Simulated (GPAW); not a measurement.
Runs of GPAW 26.7.0 on Al2Cu. It takes space group I4/mmm (No. 139, tetragonal). The conventional cell has a = 4.061 Å, b = 4.061 Å, c = 5.702 Å, α = 90.00°, β = 90.00°, γ = 90.00°. Cu (site symmetry 4/mmm) is surrounded by 8 Al at 2.48 Å. Al (site symmetry -4m2) has 4 Cu at 2.48 Å and 2 Al at 2.85 Å as nearest neighbours. The cell comes from a database or a generator and needn't be the stable form of this composition.

| task | level | potentials or basis | cell | k mesh | optimizer | fmax | max steps | convergence | band path | gap on the mesh (eV) | pressure (GPa) | V0 of scaled cells (Å³/atom) | relaxed volume (Å³/atom) | B0 (GPa) |
| --- | --- | --- | --- | --- | --- | --- | --- | --- | --- | --- | --- | --- | --- | --- |
| relaxation of cell and atoms | PBEsol | PAW data sets generated in the run's folder for this functional, pw | relaxed | 8 × 8 × 8 | BFGS | 0.02 eV/Å | 60 | density=1e-05 forces=0.0001 | - | none | -0.1 | - | (c) | - |
| band structure | LDA | the program's PAW data sets (release 1.2.1) made for this functional, pw | as given | 8 × 8 × 8 | - | - | - | - | GXYSGZS1NPY1Z,XP | - | -3.0 | - | - | - |
| equation of state | LDA | the program's PAW data sets (release 1.2.1) made for this functional, pw | as given | 8 × 8 × 8 | - | - | - | - | - | - | - | 15.24 | - | (a) |
| equation of state | PBEsol | PAW data sets generated in the run's folder for this functional, pw | as given | 9 × 9 × 9 | - | - | - | - | - | - | - | 15.75 | - | 103 |
| relaxation of cell and atoms | PBEsol+D3 | PAW data sets generated in the run's folder for this functional, pw | relaxed | 8 × 8 × 8 | BFGS | 0.02 eV/Å | 60 | density=1e-05 forces=0.0001 | - | none | -0.1 | - | (b) | - |
| band structure | PBEsol | PAW data sets generated in the run's folder for this functional, pw | as given | 8 × 8 × 8 | - | - | - | - | GXYSGZS1NPY1Z,XP | - | 0.3 | - | - | - |
| relaxation of cell and atoms | PBEsol+D3(BJ) | PAW data sets generated in the run's folder for this functional, pw | relaxed | 8 × 8 × 8 | BFGS | 0.02 eV/Å | 60 | density=1e-05 forces=0.0001 | - | none | -0.1 | - | 15.21 | - |
| relaxation of cell and atoms | PBEsol+D4 | PAW data sets generated in the run's folder for this functional, pw | relaxed | 8 × 8 × 8 | BFGS | 0.02 eV/Å | 60 | density=1e-05 forces=0.0001 | - | none | -0.1 | - | 15.42 | - |
| single point | PBEsol | PAW data sets generated in the run's folder for this functional, pw | as given | 9 × 9 × 9 | - | - | - | - | - | none | 0.5 | - | - | - |
| relaxation of cell and atoms | PBEsol+D3(BJ)+ATM | PAW data sets generated in the run's folder for this functional, pw | relaxed | 8 × 8 × 8 | BFGS | 0.02 eV/Å | 60 | density=1e-05 forces=0.0001 | - | none | -0.1 | - | 15.29 | - |

Alike in all rows: no spin polarisation; cutoff (eV) 600; smearing fermi-dirac 0.05 eV.

Task: Fill in the values left out.

Result: (a) 111; (b) 15.30; (c) 15.73.

Caveats: with this Cu data set, volumes or pressures lay over 1.5 % or 2 GPa off other programs in two to four cells of ten; the real-space grid changes only in steps as the cell moves (some runs); pairwise dispersion overbinds metals, which lowers pressure and volume (some runs); the cell was scaled at fixed shape and fractional positions, which overstates the stiffness of a crystal with free parameters, most of all of layers and chains (some runs).

A k mesh can miss the band edges.

A gap of «none» marks a metal or a gap under the smearing width.

Not every run made on this cell is shown here.

Time and hardware: 10 timed runs behind this (inputs of 3 atoms) took 25 s to 6.9 min of wall time each (median 2.9 min), on one thread of various AMD EPYC and Arm Neoverse processors. For example: PBEsol single point, 25 s; PBEsol band structure, 31 s; PBEsol cell relaxation, 2.7 min; PBEsol+D3 cell relaxation, 3 min; PBEsol+D3(BJ) cell relaxation, 3.6 min; PBEsol+D4 cell relaxation, 6.9 min. Each time covers all that its run computed. The hosts were shared with other jobs, which can slow a run.
